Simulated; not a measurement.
C: the effect of functional

C:

```
C
1.0
     2.08389   -1.20321    0.00000
     2.08389    1.20321    0.00000
    -1.35092    0.00000    3.43132
C
2
Cartesian
  -0.6563 0.0000 3.4310
  3.4731 0.0000 0.0003
```

This is a stacking variant of graphite.

The cell isn't the ideal one: volume scaled by 0.94.

Alike in all runs:

```yaml
Program: an electronic-structure code
Task: single point
Potentials_or_basis: all-electron LAPW, scalar-relativistic
Basis_error_allowed: 0.001 eV/atom
k_mesh: 13 × 13 × 8
Occupations: fermi-dirac, width 0.05 eV
Spin: no spin polarisation
```

Task: One run gave: gap on the mesh 1.01 eV; pressure 18.6 GPa. Which functional did it use?
A. LDA
B. PBEsol
C. r2SCAN

Result: C.

```csv
functional,cutoff,gap on the mesh (eV),pressure (GPa)
LDA,554 eV (chosen from the basis error),0.92,14.2
PBEsol,550 eV (chosen from the basis error),0.94,19.6
r2SCAN,550 eV (chosen from the basis error),1.01,18.6
```

Caveats: an odd mesh through Γ misses points on the zone boundary, where band edges often lie; this functional lacks dispersion, which binds the layers, so the pressure and a relaxed spacing across them are unreliable (some runs).

Wall time of the runs with 2 atoms in the input: r2SCAN single point, 71 s; PBEsol single point, 80 s; LDA single point, 1.7 min. They ran on one thread of Intel Xeon at 2.5 GHz (Skylake/Cascade Lake). Each time covers all that its run computed. The hosts were shared, and the program was a development build.
